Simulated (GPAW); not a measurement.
The system is AlRh.

```xyz
2
Lattice="2.9773 0.0000 0.0000 0.0000 2.9773 0.0000 0.0000 0.0000 2.9773" Properties=species:S:1:pos:R:3 pbc="T T T"
Rh    1.4887    1.4887    1.4887
Al    0.0000    0.0000    0.0000
```

The cell comes from a database or a generator and needn't be the stable form of this composition.

Base run:

```yaml
Program: GPAW 26.7.0
Functional: revPBE
Potentials_or_basis: the program's PAW data sets (release 1.2.1) made for this functional
Cutoff: 600 eV
Basis: pw
k_mesh: 9 × 9 × 9
Occupations: fermi-dirac, width 0.05 eV
Spin: no spin polarisation
```

Its results: pressure 9.5 GPa.

Question: After a change of settings the same cell gave: pressure 10.5 GPa. Which change was it?
A. functional from revPBE to BLYP; potentials or basis from the program's PAW data sets (release 1.2.1) made for this functional to PAW data sets generated in the run's folder for this functional
B. functional from revPBE to PBEsol; potentials or basis from the program's PAW data sets (release 1.2.1) made for this functional to PAW data sets generated in the run's folder for this functional
C. functional from revPBE to LDA
D. functional from revPBE to RPBE

Answer: D.

Cost: 7 timed runs behind this (inputs of 2 atoms) took 35 to 94 s of wall time each (median 38 s), on one thread of Arm Neoverse V1. For example: LDA band structure, 35 s; RPBE band structure, 38 s; PBE band structure, 38 s; BLYP band structure, 51 s. The times give a sense of scale, and aren't a controlled comparison. The hosts were shared with other jobs.
